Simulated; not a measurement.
## Two runs on TePt

The cell comes from COD entry 1535251, which wasn't checked; take it as a given geometry. It differs from other determinations.

First run: DFT, PBE, PAW with the program's default frozen-core files, scalar-relativistic.

Command: `dft run input.yaml --threads 1 --pin off --max-ram 4096MiB --backend cpu --events-out ev --progress --plain --runs-dir out` The run took 60 s on 1 thread of Arm Neoverse V2 (shared host), peak memory 0.59 GiB.

```yaml
crystal:
  lattice:
    - [1.9815661262, 1.1440577364, 6.6610305258]
    - [-1.9815661262, 1.1440577364, 6.6610305258]
    - [0.0, -2.2881154728, 6.6610305258]
  atoms:
    - { symbol: Te, position: [0.598, 0.598, 0.598] }
    - { symbol: Te, position: [0.402, 0.402, 0.402] }
    - { symbol: Pt, position: [0.8703333333, 0.8703333333, 0.8703333333] }
    - { symbol: Pt, position: [0.1296666667, 0.1296666667, 0.1296666667] }
kpoints:
  mp_grid: { grid: [10, 10, 10] }
  band_path:
    path:
      - [0.0, 0.0, 0.0]
      - [0.5, 0.5, 0.5]
      - [0.8136670733, 0.1863329267, 0.5]
      - [0.5, -0.1863329267, 0.1863329267]
      - [0.5, 0.0, 0.0]
      - [0.0, 0.0, 0.0]
      - [0.3431664634, -0.3431664634, 0.0]
      - [0.6568335366, 0.0, 0.3431664634]
      - [0.5, 0.0, 0.5]
    npoints: 14
scf:
  occupations: { method: fermi_dirac, width: 0.03 }
hamiltonian:
  xc: pbe
  pseudopotentials: { kind: paw }
output:
  forces: true
  stress: true
  eigenvalues: true
  efg: { contact_densities: true }
  populations: true
  bader: true
  dos: { projected: true, de: 0.2, e_range: [-14, 8] }
  write_density: true
  write_potential: true
  elf: true
  volumetric_format: npy
```

Result: converged; pressure 5.03 GPa; largest force 0.364 eV/Å; no gap on the k mesh; 6 SCF iterations.

Spin–orbit coupling is left out, though it moves levels of the heavy atoms by tenths of an eV or more.

The input is then changed:

```diff
@@ -10,5 +10,5 @@
     - { symbol: Pt, position: [0.1296666667, 0.1296666667, 0.1296666667] }
 kpoints:
-  mp_grid: { grid: [10, 10, 10] }
+  mp_grid: { grid: [10, 10, 10], shift: [0.5, 0.5, 0.5] }
   band_path:
     path:
@@ -25,4 +25,5 @@
 scf:
   occupations: { method: fermi_dirac, width: 0.03 }
+  mixing: { preconditioner: resta }
 hamiltonian:
   xc: pbe
@@ -34,9 +35,9 @@
   efg: { contact_densities: true }
   populations: true
-  bader: true
-  dos: { projected: true, de: 0.2, e_range: [-14, 8] }
   write_density: true
   write_potential: true
   elf: true
   volumetric_format: npy
+basis:
+  ecutwfc: "700 eV"
```

What does the second run give?

It converged; energy at zero smearing -1.8 meV/atom from the first run; pressure 4.98 GPa; largest force 0.358 eV/Å; no gap on the k mesh; 7 SCF iterations.
